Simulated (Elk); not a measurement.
**BaTiO3 in Elk: the effect of functional**

BaTiO3:

```xyz
5
Lattice="2.8274 1.6324 2.3184 -2.8274 1.6324 2.3184 0.0000 -3.2648 2.3184" Properties=species:S:1:pos:R:3 pbc="T T T"
Ba    0.0000    0.0000    0.0000
Ti    0.0000    0.0000    3.3698
O     1.3885   -0.8017    2.3988
O    -1.3885   -0.8017    2.3988
O     0.0000    1.6033    2.3988
```

Alike in all runs:

| Item | Value |
| --- | --- |
| Program | Elk 11.2.3 (patched build) |
| Task | band structure |
| Potentials or basis | APW+lo |
| rgkmax | 8 |
| k mesh | 7 × 7 × 7 |
| Occupations | fermi-dirac, width 0.05 eV |
| Spin | no spin polarisation |

```tsv
functional	gap on the mesh (eV)
PBEsol	2.45
LDA	2.40
TB-mBJ	?
```

**Question.** What does the run with functional TB-mBJ give?

**Answer.** gap on the mesh 3.14 eV.

Caveats: spin-orbit coupling is left out, which moves the levels of the heavy elements; some core charge leaks from the spheres; this is a model potential without an energy functional, so only levels have meaning (some runs).

A k mesh can miss the band edges.

Wall times with 5 atoms in the input: LDA band structure, 4.5 min; PBEsol band structure, 4.7 min; TB-mBJ band structure, 21 min. They ran on 8 threads of Arm Neoverse V1. Launch command: `OMP_NUM_THREADS=8 elk`. The times give a sense of scale, and aren't a controlled comparison. The hosts were shared with other jobs, which can slow a run.
